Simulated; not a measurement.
**Structure relaxation of P₂W**

All numbers below come from DFT PBE, scalar-relativistic, plane waves, PAW. Cutoff 420 eV, Γ-centred k mesh, Gaussian smearing, no spin polarisation in the final step.

The start is a database structure of P₂W, space group Cmc2_1 (No. 36).

```yaml
crystal:
  lattice:
    - [1.58245, -5.57995, 0.00000]
    - [1.58245, 5.57995, 0.00000]
    - [0.00000, 0.00000, 4.97320]
  atoms:
    - { symbol: P, position: [0.57010, 0.42990, 0.38330] }
    - { symbol: P, position: [0.42990, 0.57010, 0.88330] }
    - { symbol: P, position: [0.70200, 0.29800, 0.69970] }
    - { symbol: P, position: [0.29800, 0.70200, 0.19970] }
    - { symbol: W, position: [0.90686, 0.09314, 0.50000] }
    - { symbol: W, position: [0.09314, 0.90686, 0.00000] }
```

Steps on the 12×12×8 mesh (6 atoms). 4 of 6 steps are shown, and the free energy counts from the last. Trial steps that were taken back and renewals of the plane-wave basis can be among the rows.

| step | ΔF (meV/atom) | V (Å³/atom) | P (GPa) | largest force component (eV/Å) |
| --- | --- | --- | --- | --- |
| 1 | 3.0 | 14.64 | 3.65 | 0.107 |
| 2 | 1.1 | 15.02 | -1.23 | 0.120 |
| 3 | 0.1 | 14.91 | -0.09 | 0.059 |
| 6 | 0.0 | 14.90 | 0.01 | 0.002 |

A final relaxation ran on a 12×12×8 mesh. The relaxed crystal, Cmc2_1 (No. 36):

Space group Cmc2_1 (No. 36). a = 3.187 Å, b = 11.213 Å, c = 5.005 Å, α = 90.00°, β = 90.00°, γ = 90.00°
```json
{"atom": "P", "site": "4a", "symmetry": "m..", "x": "0.5000", "y": "0.9304", "z": "0.3828"}
{"atom": "P", "site": "4a", "symmetry": "m..", "x": "0.5000", "y": "0.7982", "z": "0.7000"}
{"atom": "W", "site": "4a", "symmetry": "m..", "x": "0.5000", "y": "0.5933", "z": "0.5002"}
```

```yaml
Volume_per_atom: 14.90 Å³
Density: 9.13 g/cm³
Energy_over_the_elements: -0.41 eV/atom
Gap_on_the_12×12×8_mesh: 0 eV (a metal)
```

Energies over the elements count from the elements' standard structures at the same level, with no empirical corrections.

The final run used a 12×12×8 mesh on its 6-atom cell and 0.10 eV smearing. The k mesh leaves about 4 meV/atom of noise in metals. Spin–orbit coupling is left out.

Symmetry constrained the relaxation, so the result can be a saddle point.

Cost: 4 timed runs behind this took 3.5 s to 6.6 min of wall time each, on one thread (processor not recorded). For example: PBE single point, 11 s; PBE cell relaxation, 6.6 min. This isn't a like-for-like benchmark. The program was a development build.
